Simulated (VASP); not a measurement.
A run of VASP 6.6.1:

The input INCAR:

```
SYSTEM = RbCl
ALGO     = Normal         ! electronic algorithm
EDIFF    = 1E-6           ! SCF threshold, eV
ENCUT    = 520            ! plane-wave cutoff, eV
GGA      = PE             ! functional
ISIF     = 2              ! what is computed and relaxed
ISMEAR   = -1             ! smearing method
LASPH    = .True.         ! aspherical terms in the spheres
LCHARG   = .False.        ! write CHGCAR
LREAL    = .False.        ! projectors in reciprocal space
LWAVE    = .False.        ! write WAVECAR
NBANDS   = 15             ! bands
NELM     = 100            ! most SCF steps
PREC     = Accurate       ! precision mode
SIGMA    = 0.1            ! smearing width, eV
```

The input KPOINTS:

```
k-points
0
Gamma
  2 2 2
  0 0 0
```

File POSCAR:

```
RbCl
1.0
    4.1474432901      0.0000000000      0.0000000000
    0.0000000000      4.1474432901      0.0000000000
    0.0000000000      0.0000000000      4.1474432901
Rb Cl
1 1
Direct
    0.0000000000      0.0000000000      0.0000000000
    0.5000000000      0.5000000000      0.5000000000
```

Potentials or basis: VASP PAW PBE potentials, release 64 (Rb_sv, Cl).

Command:

```bash
$ cat potpaw_PBE.64/Rb_sv/POTCAR potpaw_PBE.64/Cl/POTCAR > POTCAR
$ mpirun -np 1 vasp_std > vasp.out
```

Hardware: 1 thread of Intel(R) Xeon(R) Platinum 8488C (Sapphire Rapids) (shared host).

Q: Estimate the wall time of this run.

A: It took 6.9 s on 1 thread of Intel(R) Xeon(R) Platinum 8488C (Sapphire Rapids) (shared host), peak memory 0.17 GiB. Counts: scf iterations 13, k points 4.
